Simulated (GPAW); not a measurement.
# AlAs (F-43m) in GPAW: convergence with k mesh

Aim: find how far k mesh must go before the results for AlAs settle, at PBE. This setting moves, with any that are tied to it; all else stays.

All numbers are computed with GPAW 26.7.0; they aren't measurements. Logs are shortened: lines on timing, memory, paths and dates and some standing lists are left out, and cuts for length are marked. The log counts tension as positive stress, the text compression.

**1. The crystal as given**

The structure is cubic, space group F-43m (No. 216). The conventional cell has a = 5.661 Å, b = 5.661 Å, c = 5.661 Å, α = 90.00°, β = 90.00°, γ = 90.00°. As (site symmetry -43m) is surrounded by 4 Al at 2.45 Å. Al (site symmetry -43m) is surrounded by 4 As at 2.45 Å.

**2. With k mesh 2 × 2 × 2**

run.py

```python
import json
import numpy as np
from ase.dft.bandgap import bandgap
from ase.io import read, write
from gpaw import GPAW, PW
from gpaw.response.g0w0 import G0W0

atoms = read('POSCAR')

calc = GPAW(mode=PW(500),
            xc='PBE',
            kpts={'size': (2, 2, 2), 'gamma': True},
            occupations={'name': 'fermi-dirac', 'width': 0.001},
            nbands=11,
            convergence={'density': 1e-06},
            maxiter=150,
            txt='gpaw.txt')
atoms.calc = calc
energy = atoms.get_potential_energy()
calc.write('gs.gpw')
write('result.traj', atoms)
print(f'Energy: {energy:.6f} eV')
print('Fermi level:', round(calc.get_fermi_level(), 4), 'eV')
print(f'Gap: {bandgap(calc)[0]:.4f} eV, direct: {bandgap(calc, direct=True)[0]:.4f} eV')

calc.diagonalize_full_hamiltonian(nbands=77)
calc.write('full.gpw', mode='all')

ibz = calc.get_ibz_k_points()
gap, vbm, cbm = bandgap(calc, output=None)
gap, direct, _ = bandgap(calc, direct=True, output=None)
gamma = int(np.abs(ibz).sum(1).argmin())
kpts = sorted({gamma, vbm[1], cbm[1], direct[1]})
gw = G0W0(calc='full.gpw',
          filename='gw',
          ecut=80,
          ecut_extrapolation=False,
          relbands=(-1, 1),
          kpts=kpts,
          integrate_gamma='1BZ',
          nbands=73,
          ppa=True)
gw.calculate()
results = {mode: {key: np.asarray(r[key]).tolist() for key in ['f', 'eps', 'vxc', 'exx', 'sigma', 'Z', 'qp', 'sigma_eskn']}
           for mode, r in gw.all_results.items()}
json.dump({'kpts': ibz[kpts].tolist(), 'results': results}, open('gw.json', 'w'))
for mode, r in results.items():
    f, qp = np.array(r['f']), np.array(r['qp'])
    print(mode, 'quasiparticle energies (eV):')
    print(qp.round(3))
    print(mode, 'gap:', round(qp[f < 0.5].min() - qp[f > 0.5].max(), 4), 'eV')
```

POSCAR

```
AlAs
1.0
    0.0000000000      2.8304000000      2.8304000000
    2.8304000000      0.0000000000      2.8304000000
    2.8304000000      2.8304000000      0.0000000000
As Al
1 1
Direct
    0.7500000000      0.7500000000      0.7500000000
    0.0000000000      0.0000000000      0.0000000000
```

Potentials or basis: GPAW PAW data sets (gpaw-data 1.2.1), pw.

Launch:

```
OMP_NUM_THREADS=1 python run.py
```

Run time: 68 s. Hardware: 1 thread of AMD EPYC 7B13 (Zen 3), shared host; peak memory 0.3 GiB.

Results:

- Free energy: -7.3630 eV
- Band gap on the k mesh, mean-field level: 1.26 eV, indirect (least direct gap 2.03 eV)
- Quasiparticle gap: 1.57 eV
- Least direct quasiparticle gap: 2.98 eV

**3. With k mesh 3 × 3 × 3**

Edit run.py of step 2 so:

```diff
@@ -11,3 +11,3 @@
             xc='PBE',
-            kpts={'size': (2, 2, 2), 'gamma': True},
+            kpts={'size': (3, 3, 3), 'gamma': True},
             occupations={'name': 'fermi-dirac', 'width': 0.001},
```

POSCAR is that of step 2.

Potentials or basis: GPAW PAW data sets (gpaw-data 1.2.1), pw.

Launch:

```
OMP_NUM_THREADS=1 python run.py
```

Wall time 92 s (1 thread of AMD EPYC 7B13 (Zen 3), shared host); peak memory 0.3 GiB.

What came out:

```
Free energy                              : -8.9201 eV
Band gap on the k mesh, mean-field level : 1.93 eV, indirect (least direct gap 2.05 eV)
Quasiparticle gap                        : 2.44 eV
Least direct quasiparticle gap           : 3.05 eV
```

**4. With k mesh 4 × 4 × 4**

Edit run.py of step 3 so:

```diff
@@ -11,3 +11,3 @@
             xc='PBE',
-            kpts={'size': (3, 3, 3), 'gamma': True},
+            kpts={'size': (4, 4, 4), 'gamma': True},
             occupations={'name': 'fermi-dirac', 'width': 0.001},
```

POSCAR is that of step 3.

Launch:

```
OMP_NUM_THREADS=1 python run.py
```

It took 3.2 min on 1 thread of AMD EPYC 7B13 (Zen 3), shared host; peak memory 0.3 GiB.

Results (log left out):

```
Free energy                              : -9.2351 eV
Band gap on the k mesh, mean-field level : 1.41 eV, indirect (least direct gap 2.06 eV)
Quasiparticle gap                        : 1.90 eV
Least direct quasiparticle gap           : 3.06 eV
```

**5. With k mesh 5 × 5 × 5**

Edit run.py of step 4 so:

```diff
@@ -11,3 +11,3 @@
             xc='PBE',
-            kpts={'size': (4, 4, 4), 'gamma': True},
+            kpts={'size': (5, 5, 5), 'gamma': True},
             occupations={'name': 'fermi-dirac', 'width': 0.001},
```

POSCAR is that of step 4.

Launch:

```
OMP_NUM_THREADS=1 python run.py
```

It took 4.3 min on 1 thread of AMD EPYC 7B13 (Zen 3), shared host; peak memory 0.33 GiB.

The run converged. Its results:

```yaml
Free_energy: -9.3165 eV
Band_gap_on_the_k_mesh_mean-field_level: 1.64 eV, indirect (least direct gap 2.06 eV)
Quasiparticle_gap: 2.13 eV
Least_direct_quasiparticle_gap: 3.02 eV
```

**6. With k mesh 6 × 6 × 6**

Edit run.py of step 5 so:

```diff
@@ -11,3 +11,3 @@
             xc='PBE',
-            kpts={'size': (5, 5, 5), 'gamma': True},
+            kpts={'size': (6, 6, 6), 'gamma': True},
             occupations={'name': 'fermi-dirac', 'width': 0.001},
```

POSCAR is that of step 5.

Potentials or basis: GPAW PAW data sets (gpaw-data 1.2.1), pw.

Launch:

```
OMP_NUM_THREADS=1 python run.py
```

Wall time 7.3 min (1 thread of AMD EPYC 7B13 (Zen 3), shared host); peak memory 0.41 GiB.

The run converged. Its results:

```
Free energy                              : -9.3405 eV
Band gap on the k mesh, mean-field level : 1.43 eV, indirect (least direct gap 2.06 eV)
Quasiparticle gap                        : 1.91 eV
Least direct quasiparticle gap           : 3.03 eV
```

**7. With k mesh 7 × 7 × 7**

Edit run.py of step 6 so:

```diff
@@ -11,3 +11,3 @@
             xc='PBE',
-            kpts={'size': (6, 6, 6), 'gamma': True},
+            kpts={'size': (7, 7, 7), 'gamma': True},
             occupations={'name': 'fermi-dirac', 'width': 0.001},
```

POSCAR is that of step 6.

Launch:

```
OMP_NUM_THREADS=1 python run.py
```

Run time: 11 min. Hardware: 1 thread of AMD EPYC 7B13 (Zen 3), shared host; peak memory 0.5 GiB.

The run converged. Its results:

```yaml
Free_energy: -9.3483 eV
Band_gap_on_the_k_mesh_mean-field_level: 1.54 eV, indirect (least direct gap 2.06 eV)
Quasiparticle_gap: 2.00 eV
Least_direct_quasiparticle_gap: 2.98 eV
```

**8. With k mesh 8 × 8 × 8**

Edit run.py of step 7 so:

```diff
@@ -11,3 +11,3 @@
             xc='PBE',
-            kpts={'size': (7, 7, 7), 'gamma': True},
+            kpts={'size': (8, 8, 8), 'gamma': True},
             occupations={'name': 'fermi-dirac', 'width': 0.001},
```

POSCAR is that of step 7.

Potentials or basis: GPAW PAW data sets (gpaw-data 1.2.1), pw.

Launch:

```
OMP_NUM_THREADS=1 python run.py
```

gpaw.txt:

```text
__  _  _
 | _ |_)|_||  |
 |__||  | ||/\| - 26.7.0

Input parameters:
  mode=PW(ecut=500.0),
  convergence={'density': 1e-06},
  kpts=MonkhorstPack(size=(8, 8, 8), gamma=True),
  maxiter=150,
  nbands=11,
  occupations=Occupations(name='fermi-dirac', width=0.001),
  xc=XC(name='PBE')

Diagonalizing LCAO Hamiltonian
Converting LCAO to pw mode

                    As

       Al

Atoms  # Å, Bohr magnetons
|   | symbol |        x |        y |        z |    initial magnetic moments |
|---|--------|----------|----------|----------|-----------------------------|
| 0 |     As | 4.245600 | 4.245600 | 4.245600 | ( 0.0000,  0.0000,  0.0000) |
| 1 |     Al | 0.000000 | 0.000000 | 0.000000 | ( 0.0000,  0.0000,  0.0000) |

Unit cell  # Å
| periodic |        x |        y |        z |  lengths |    angles |
|----------|----------|----------|----------|----------|-----------|
|      yes | 0.000000 | 2.830400 | 2.830400 | 4.002790 | 60.000000 |
|      yes | 2.830400 | 0.000000 | 2.830400 | 4.002790 | 60.000000 |
|      yes | 2.830400 | 2.830400 | 0.000000 | 4.002790 | 60.000000 |

Number of symmetries: 24
Symmetry operations  # r_c * U_cc + t_c -> r_c
|    | kind |            matrix            |
|----|------|------------------------------|
|  0 |  E   |  1, 0, 0,  0, 1, 0,  0, 0, 1 |
|  1 |  σ   |  1, 0, 0,  0, 0, 1,  0, 1, 0 |
|  2 |  σ   |  1, 0,-1,  0, 1,-1,  0, 0,-1 |
|  3 |  C3  |  1, 0,-1,  0, 0,-1,  0, 1,-1 |
|  4 |  C3  |  1,-1, 0,  0,-1, 1,  0,-1, 0 |
|  5 |  σ   |  1,-1, 0,  0,-1, 0,  0,-1, 1 |
|  6 |  σ   |  0, 1, 0,  1, 0, 0,  0, 0, 1 |
|  7 |  C3  |  0, 1, 0,  0, 0, 1,  1, 0, 0 |
|  8 |  C2  |  0, 1,-1,  1, 0,-1,  0, 0,-1 |
|  9 |  S4  |  0, 1,-1,  0, 0,-1,  1, 0,-1 |
| 10 |  C3  |  0, 0, 1,  1, 0, 0,  0, 1, 0 |
| 11 |  σ   |  0, 0, 1,  0, 1, 0,  1, 0, 0 |
| 12 |  S4  |  0, 0,-1,  1, 0,-1,  0, 1,-1 |
| 13 |  C3  |  0, 0,-1,  0, 1,-1,  1, 0,-1 |
| 14 |  S4  |  0,-1, 1,  1,-1, 0,  0,-1, 0 |
| 15 |  C2  |  0,-1, 1,  0,-1, 0,  1,-1, 0 |
| 16 |  C3  |  0,-1, 0,  1,-1, 0,  0,-1, 1 |
| 17 |  S4  |  0,-1, 0,  0,-1, 1,  1,-1, 0 |
| 18 |  S4  | -1, 1, 0, -1, 0, 1, -1, 0, 0 |
| 19 |  C3  | -1, 1, 0, -1, 0, 0, -1, 0, 1 |
| 20 |  C3  | -1, 0, 1, -1, 1, 0, -1, 0, 0 |
| 21 |  S4  | -1, 0, 1, -1, 0, 0, -1, 1, 0 |
| 22 |  σ   | -1, 0, 0, -1, 1, 0, -1, 0, 1 |
| 23 |  C2  | -1, 0, 0, -1, 0, 1, -1, 1, 0 |

BZ-sampling:
  Number of BZ points: 512
  Number of IBZ points: 29

  Monkhorst-Pack size: [8, 8, 8]
  Monkhorst-Pack shift: [0.0625, 0.0625, 0.0625]

K-points  # in reciprocal-cell coordinates
|     |                                coordinates |     weight |
|-----|--------------------------------------------|------------|
|   0 | (  0.00000000,   0.00000000,   0.00000000) | 0.00195312 |
|   1 | (  0.12500000,   0.12500000,   0.00000000) | 0.01171875 |
|   2 | (  0.12500000,   0.12500000,   0.12500000) | 0.01562500 |
|   3 | (  0.25000000,   0.12500000,   0.12500000) | 0.02343750 |
|   4 | (  0.25000000,   0.25000000,   0.00000000) | 0.01171875 |
|   5 | (  0.25000000,   0.25000000,   0.12500000) | 0.04687500 |
|   6 | (  0.25000000,   0.25000000,   0.25000000) | 0.01562500 |
|   7 | (  0.37500000,   0.25000000,  -0.37500000) | 0.04687500 |
|   8 | (  0.37500000,   0.25000000,   0.12500000) | 0.04687500 |
|   9 | (  0.37500000,   0.25000000,   0.25000000) | 0.04687500 |
| ... |                                            |            |
|  28 | (  0.50000000,   0.50000000,   0.50000000) | 0.00781250 |

Plane wave coefficients: 1174
Cutoff: 500.0 eV

Spin-components: 1 (collinear spins)
Bands:           11
Projectors:      10
Spin-degeneracy: 2
Datatype:        complex128

Density:
  Valence electrons: 8.0
  Components: 1
  Grid points: [21 21 21]
  Charge: 0.0  # |e|

Potential:
  Grid points: [21 21 21]

species:
  As:
    name:    Arsenic
    Z:       33.0
    valence: 5
    core:    28
    charge:  0.0  # [|e|]
    compensation charges:
      type: gauss
      rc: 0.33  # [Å]
      lmax: 2
    cutoffs:
      filter: 1.87  # [Å]
      core: 2.96  # [Å]
    projectors
    | kind |    occ | energy [eV] | rcut [Å] |
    |------|--------|-------------|----------|
    |   4s |  2.000 |     -14.487 |    1.058 |
    |   4p |  3.000 |      -5.196 |    1.058 |
    |    s |        |      12.725 |    1.058 |
    |    p |        |      22.016 |    1.058 |
    |    d |        |       0.000 |    1.058 |

    Using partial waves for As as LCAO basis

  Al:
    name:    Aluminium
    Z:       13.0
    valence: 3
    core:    10
    charge:  0.0  # [|e|]
    compensation charges:
      type: gauss
      rc: 0.34  # [Å]
      lmax: 2
    cutoffs:
      filter: 1.91  # [Å]
      core: 2.36  # [Å]
    projectors
    | kind |    occ | energy [eV] | rcut [Å] |
    |------|--------|-------------|----------|
    |   3s |  2.000 |      -7.753 |    1.085 |
    |   3p |  1.000 |      -2.712 |    1.085 |
    |    s |        |      19.459 |    1.085 |
    |    p |        |      24.499 |    1.085 |
    |    d |        |       0.000 |    1.085 |

    Using partial waves for Al as LCAO basis

Reference energy: -68106.396865  # eV

eigensolver:
  PPCG
  Converge bands: occupied
  niter=2

density mixing:
  MSR1-Mixer
  Pratt-step length: 0.05
  Maximum mixing coefficient: 0.75
  Old densities: 10
  SVD Regularization: 0.005
  Good broyden scale: 1.0
  Trust region scale: 1.0
  Backstep threshold: 4.0
  History deletion threshold: 6.0
  Fourier metric: weight=20.0, sigma=0.015

occupation numbers:
  Fermi-Dirac:
    width: 0.0010  # eV

poisson solver:
  ecut: 4000.0  # eV

xc functional:
  name: PBE with 2 nearest neighbor stencil

convergence criteria:
- Maximum integral of absolute [dens]ity change: 1e-06 electrons / valence electron
- Maximum [total energy] change in last 3 cyles: 0.0005 eV / valence electron
- Maximum integral of absolute [eigenst]ate change: 4e-08 eV^2 / valence electron
maximum number of iterations: 150

SCF iterations
|iter     | |      energy | eigst |  dens |
|---------|-|-------------|-------|-------|
|iter:   1| |   -9.476890 | -0.44 |       |
|iter:   2| |   -9.452745 | -2.66 | -0.83 |
|iter:   3| |   -9.349756 | -2.06 | -0.86 |
|iter:   4| |   -9.350827 | -3.49 | -1.47 |
|iter:   5| |   -9.350988c| -4.57 | -2.02 |
|iter:   6| |   -9.350999c| -6.14 | -2.83 |
|iter:   7| |   -9.351000c| -7.71c| -3.75 |
|iter:   8| |   -9.351000c| -8.56c| -4.17 |
|iter:   9| |   -9.351000c| -9.13c| -5.26 |
|iter:  10| |   -9.351000c| -9.44c| -5.71 |
|iter:  11| |   -9.351000c|-10.67c| -6.80c|

Converged in 11 steps
Energy contributions relative to reference atoms: (reference = -68106.396865)

Energy contributions:
  Kinetic:          19.517020
  Coulomb:         -17.299141
  Zero:             -0.014480
  External:          0.000000
  Xc:              -11.554398
  Entropy:          -0.000000
  Spinorbit:         0.000000
  ----------------------------
  Free energy:      -9.351000
  Extrapolated:     -9.351000

dipole moment: (-6.365446, -6.365446, -6.365446)  # |e|*Ang

Fermi level: 5.091
Eigenvalues  # (at kpt = [0.000, 0.000, 0.000])
| band index |      eig [eV] | occ [0-2] |
|------------|---------------|-----------|
|          0 |        -7.551 |     2.000 |
|          1 |         4.309 |     2.000 |
|          2 |         4.309 |     2.000 |
|          3 |         4.309 |     2.000 |
|          4 |         6.373 |     0.000 |
|          5 |         8.602 |     0.000 |
|          6 |         8.602 |     0.000 |
|          7 |         8.602 |     0.000 |
|          8 |        13.221 |     0.000 |
|          9 |        13.346 |     0.000 |
|         10 |        13.346 |     0.000 |

Gap: 1.432 eV
Transition (v -> c):
  (s=0, k=0, n=3, [0.00, 0.00, 0.00]) -> (s=0, k=24, n=4, [0.50, 0.50, 0.00])
Direct/indirect transitions are different
Direct gap: 2.064 eV
Transition at: (s=0, k=0, n=3, [0.00, 0.00, 0.00])
# Writing to gs.gpw (mode='')

Matrix size: 1174x1174
# Writing to full.gpw (mode='all')
```

Wall time 18 min (1 thread of AMD EPYC 7B13 (Zen 3), shared host); peak memory 0.64 GiB.

What came out:

```
Free energy                              : -9.3510 eV
Band gap on the k mesh, mean-field level : 1.43 eV, indirect (least direct gap 2.06 eV)
Quasiparticle gap                        : 1.89 eV
Least direct quasiparticle gap           : 3.01 eV
```

**9. The series at a glance**

```tsv
k mesh	energy less the tightest run, at zero smearing (meV/atom)	gap on the mesh (eV)	quasiparticle gap at the points computed (eV)	SCF cycles	CPU time (s)	peak memory (GiB)
2 × 2 × 2	994.02	1.258	1.571	11	68	0.3
3 × 3 × 3	215.43	1.925	2.442	11	92	0.3
4 × 4 × 4	57.94	1.408	1.896	11	190	0.3
5 × 5 × 5	17.25	1.636	2.126	11	260	0.33
6 × 6 × 6	5.26	1.429	1.912	11	440	0.41
7 × 7 × 7	1.36	1.542	1.996	11	670	0.5
8 × 8 × 8	0.00	1.432	1.893	11	1100	0.64
```

Not settled before the last step: the energy (to 1 meV/atom), the gap on the mesh (to 0.01 eV), the quasiparticle gap at the points computed (to 0.05 eV). Meshes of other sizes hit other points, so gaps and Fermi surfaces needn't settle smoothly. The tightest run that finished is the yardstick and may itself not be fully converged.

Caveats: the quasiparticle gap is taken among the few k points that were corrected; the long-wavelength limit can be off by a per cent or two.
